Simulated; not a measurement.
All numbers below come from an electronic-structure code, DFT PBE+D3(BJ), scalar-relativistic, plane waves, PAW. All cells share a 420 eV cutoff and Γ-centred k meshes spaced at most about 0.3 Å⁻¹ (about 0.25 or finer for metals, 2π included). No spin polarisation.

All energies are static (0 K, no zero-point motion).

**Question.** Which of these relaxed structures of HgTe is the lowest in energy?
A.

Space group F-43m (No. 216). a = 6.546 Å, b = 6.546 Å, c = 6.546 Å, α = 90.00°, β = 90.00°, γ = 90.00°
| atom | site | symmetry | x | y | z |
| --- | --- | --- | --- | --- | --- |
| Hg | 4a | -43m | 0.0000 | 0.0000 | 0.0000 |
| Te | 4c | -43m | 0.2500 | 0.2500 | 0.2500 |

B.

Space group P4/nmm:1 (No. 129). a = 4.760 Å, b = 4.760 Å, c = 5.069 Å, α = 90.00°, β = 90.00°, γ = 90.00°
| atom | site | symmetry | x | y | z |
| --- | --- | --- | --- | --- | --- |
| Hg | 2a | -4m2 | 0.0000 | 0.0000 | 0.0000 |
| Te | 2c | 4mm | 0.0000 | 0.5000 | 0.3435 |

C.

Space group Fm-3m (No. 225). a = 6.040 Å, b = 6.040 Å, c = 6.040 Å, α = 90.00°, β = 90.00°, γ = 90.00°
```json
{"atom": "Hg", "site": "4a", "symmetry": "m-3m", "x": "0.0000", "y": "0.0000", "z": "0.0000"}
{"atom": "Te", "site": "4b", "symmetry": "m-3m", "x": "0.5000", "y": "0.0000", "z": "0.0000"}
```

**Answer.** A. The next of these, C, lies 43 meV/atom higher. Forms: A zinc blende type, F-43m; C rock salt type, Fm-3m; B anti-litharge type, P4/nmm. Counting Te atoms around Hg (those within 1.25 times the shortest such distance or 1.15 times the sum of covalent radii): A has Hg 4; C has Hg 6; B has Hg 4. Origin: A, reached from a Materials Project cell; B, invented; C, reached from a cell as deposited in COD.

These runs have no spin–orbit coupling, which can matter for Hg and Te. Cells relaxed within their symmetry can be saddle points. Some candidate types were left out of the draw beforehand, so a known form may be missing.
